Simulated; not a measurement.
CrAgS2:

```
Ag Cr S
1.0
     1.74870    1.00961    6.82700
    -1.74870    1.00961    6.82700
     0.00000   -2.01922    6.82700
Ag Cr S
1 1 2
Cartesian
  0.0000 0.0000 17.2860
  0.0000 0.0000 0.0000
  0.0000 0.0000 5.4459
  0.0000 0.0000 14.9245
```

```yaml
Program: an electronic-structure code
Task: relaxation of cell and atoms
Functional: revPBE
Dispersion: D4
Potentials_or_basis: built-in PAW
Cutoff: "420 eV (not typed: the program's choice for these potentials)"
k_mesh: 9 × 9 × 9
Occupations: fermi-dirac, width 0.05 eV
Spin: collinear spin, ferromagnetic start
Starting_moments: "[0.0, 3.0, 0.0, 0.0] μB"
```

At the start: volume 18.08 Å³/atom.

How do energy, volume and symmetry change on relaxing?

It ends after 5 steps and the volume is 17.29 Å³/atom (-4.4 %); space group R3m (No. 160, to 0.05 Å); moment 3.00 μB per cell.

The path:
| step | energy change (eV) | largest force (eV/Å) | volume (Å³) |
| --- | --- | --- | --- |
| 1 | 0.0000 | 0.5856 | 72.32 |
| 2 | -0.0519 | 0.1975 | 69.62 |
| 3 | -0.0548 | 0.0118 | 69.14 |
| 4 | -0.0549 | 0.0051 | 69.17 |
| 5 | -0.0540 | 0.0050 | 69.17 |

Final structure:
```cif
data_structure
_symmetry_space_group_name_H-M 'P 1'
_symmetry_Int_Tables_number 1
_cell_length_a 7.0604
_cell_length_b 7.0604
_cell_length_c 7.0604
_cell_angle_alpha 28.142
_cell_angle_beta 28.142
_cell_angle_gamma 28.142
_cell_volume 69.17
loop_
_atom_site_label
_atom_site_type_symbol
_atom_site_fract_x
_atom_site_fract_y
_atom_site_fract_z
_atom_site_occupancy
Ag1 Ag 0.84504 0.84504 0.84504 1
Cr1 Cr 0.99938 0.99938 0.99938 1
S1 S 0.26644 0.26644 0.26644 1
S2 S 0.72774 0.72774 0.72774 1
```

Caveat: the plane-wave basis is chosen anew once the cell has moved, so the energies of steps on either side of that aren't comparable; a cell with one magnetic atom can't hold antiferromagnetic order, which such compounds often take; the PAW data sets come from PBE, with cores solved anew for the run's functional, which leaves a small shift of forces and pressure.

Time and hardware: the revPBE+D4 cell relaxation behind this (4 atoms in its input) took 35 s of wall time on 2 threads of AMD EPYC 9R45 (Zen 5), with a peak memory of 0.7 GiB. Command: `dft run input.yaml --threads 2 --pin off --max-ram 5632MiB --backend cpu --events-out ev --progress --plain --runs-dir out`. The host was shared with other jobs. The program was a development build.
